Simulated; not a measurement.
**EuCd2P2: the effect of starting spin order**

Crystal: EuCd2P2.

```
Eu Cd P
1.0
     4.33973    0.00000    0.00000
    -2.16986    3.75832    0.00000
     0.00000    0.00000    7.13262
Eu Cd P
1 2 2
Direct
  0.00000 0.00000 0.00000
  0.33333 0.66667 0.63841
  0.66667 0.33333 0.36159
  0.33333 0.66667 0.24703
  0.66667 0.33333 0.75297
```

The cell is a database's computed one.

Alike in all runs:

| Item | Value |
| --- | --- |
| Program | unnamed code |
| Task | single point |
| Functional | PBE |
| Potentials or basis | built-in PAW |
| Cutoff | 420 eV (not typed: the program's choice for these potentials) |
| k mesh | 7 × 7 × 4 |
| Occupations | fermi-dirac, width 0.05 eV |

**Question.** One run gave: energy over the lowest run 1456.5 meV/atom; pressure -1.3 GPa; largest force 0.39 eV/Å; final net moment 0.00 μB; final largest site moment 0.00 μB. Which starting spin order did it use?
A. spin off
B. random
C. fm

**Answer.** A.

```csv
starting spin order,spin,starting moments,energy over the lowest run (meV/atom),pressure (GPa),largest force (eV/Å),final net moment (μB),final largest site moment (μB)
spin off,no spin polarisation,-,1456.5,-1.3,0.39,0.00,0.00
fm,"collinear spin, ferromagnetic start","[7.0, 0.0, 0.0, 0.0, 0.0] μB",0.0,0.5,0.15,6.98,6.77
random,"collinear spin, random start","[-3.82, 0.0, 0.0, 0.0, 0.0] μB",0.0,0.5,0.15,-6.98,6.77
```

Caveats: a cell with one magnetic atom can't hold antiferromagnetic order, which such compounds often take (some runs).

Time and hardware: 3 timed runs behind this (PBE single point; inputs of 5 atoms) took 12 to 15 s of wall time each, on 2 threads of Arm Neoverse V2. Launch command: `dft run input.yaml --threads 2 --pin off --max-ram 5632MiB --backend cpu --events-out ev --progress --plain --runs-dir out`. The hosts were shared, and the program was a development build.
